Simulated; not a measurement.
Relaxing SnAu

These are results of an electronic-structure code, DFT r2SCAN, scalar-relativistic, plane waves, PAW, not measurements.

The start is a database structure of SnAu, space group P6_3/mmc (No. 194).

The final relaxation ran on this input, with the default PAW datasets:

```yaml
crystal:
  lattice:
    - [4.3610265769, 0.0, 0.0]
    - [-2.1805132884, 3.7767598022, 0.0]
    - [0.0, 0.0, 5.59400424]
  atoms:
    - { symbol: Sn, position: [0.66666667, 0.33333333, 0.75] }
    - { symbol: Sn, position: [0.33333333, 0.66666667, 0.25] }
    - { symbol: Au, position: [0.0, 0.0, 0.5] }
    - { symbol: Au, position: [0.0, 0.0, 0.0] }
basis:
  ecutwfc: 500
kpoints:
  mp_grid: { grid: [12, 12, 8] }
hamiltonian:
  xc: r2scan
scf:
  occupations: { method: gaussian, width: 0.1 }
output:
  forces: true
  stress: true
  eigenvalues: true
relax:
  adjacent_minimum: "off"
  f_tol: 0.01
  max_steps: 80
  cell: { stress_tol: 0.05 }
```

Launched as:

```bash
dft run input.yaml --threads 1 --pin off --max-ram 2560MiB --backend cpu --events-out ev --progress --plain --runs-dir out
```

Time: 2.7 min on 1 thread of Intel(R) Xeon(R) Platinum 8259CL CPU @ 2.50GHz (Skylake/Cascade Lake), on a shared host, peak memory 0.82 GiB.

The program printed at the end:

```
SCF converged after 5 iterations
Free energy (F): -38404.820102 eV
Harris-Foulkes:  -38404.820102 eV  (|F-HF|=2.91e-11)
Internal energy: -38404.813561 eV  (E = F + TS)
E sigma→0 (E₀):  -38404.816832 eV
Entropy (-TS):   -0.006541 eV (-1.635 meV/atom)
Fermi energy:    13.931350 eV
--- Per-component energies (eV) ---
  E_band       = -828.118137
  E_kinetic    = 1582.358057
  E_local      = -6394.633826  (includes V_loc(G=0)·N_el)
  E_nonlocal   = 82.143196
  E_hartree    = 3074.313506
  E_xc         = -1186.286237
  E_vxc        = -825.114237  (∫ρ·V_xc dr)
  E_paw        = -27780.168608  (= ΣΔE_a)
  E_vpaw       = -1477.647522  (= ΣTr[D̂ρ^β])
  E_aug_tail   = 0.001478  (compensation charges beyond the density's cutoff)
  E_vtau       = 56.147683  (kinetic-family band-sum trace: ∫τ·v_τ [+ j·A + Jᵃ·Aᵃ] dr)
  E_ewald      = -7783.659119
  E_core_change = 1.117992  (= ΣΔE_core)
  E_smearing   = -0.006541  (= −TS)
  E_closure    = 0.000000  (closes the sum)
  Σ components = -38404.820102   (vs F -38404.820102, Δ=0.00e0)
--- Forces (eV/Å), atoms counted from 1 ---
  atom   1  Sn     0.00000000     0.00000000     0.00000000
  atom   2  Sn     0.00000000     0.00000000     0.00000000
  atom   3  Au     0.00000000     0.00000000     0.00000000
  atom   4  Au     0.00000000     0.00000000     0.00000000
  max |Σ_I F_I| component: 9.25e-18 eV/Å
--- Stress (GPa, compression-positive) ---
        0.008145       0.000000       0.000000
        0.000000       0.008145       0.000000
        0.000000       0.000000      -0.030049
  P = ⅓ Tr σ = -0.0046 GPa (-0.046 kbar)
--- Relaxed structure (2 steps of the walk, 2 accepted, 1 SCFs on fresh bases) ---
  F+E_penalty+E_count = -38404.82010249 eV   max|allowed force component| = 4.395e-17 eV/Å   (the final SCF, on the basis selected at the relaxed cell)
  cell:  # Å, volume = 92.1083 Å³
    - [4.354185, 0.000000, 0.0]
    - [-2.177092, 3.770835, 0.0]
    - [0.0, 0.0, 5.609888]
  atoms:
    - { symbol: Sn, position: [0.666667, 0.333333, 0.750000] }
    - { symbol: Sn, position: [0.333333, 0.666667, 0.25] }
    - { symbol: Au, position: [0.000000, 0.000000, 0.5] }
    - { symbol: Au, position: [0.000000, 0.000000, 0.0] }
```

Total energies depend on the potentials used, so only differences within one code and one set of settings carry meaning.

The result has space group P6_3/mmc (No. 194). Sn is coordinated by 6 Au at 2.88 Å; Au is coordinated by 2 Au at 2.80 Å and 6 Sn at 2.88 Å.

Against the elements it lies at -0.13 eV/atom. Energies over the elements count from the elements' standard structures at the same level, with no empirical corrections.

The k mesh leaves about 4 meV/atom of noise in metals. Spin–orbit coupling is left out.

Symmetry constrained the relaxation, so the result can be a saddle point.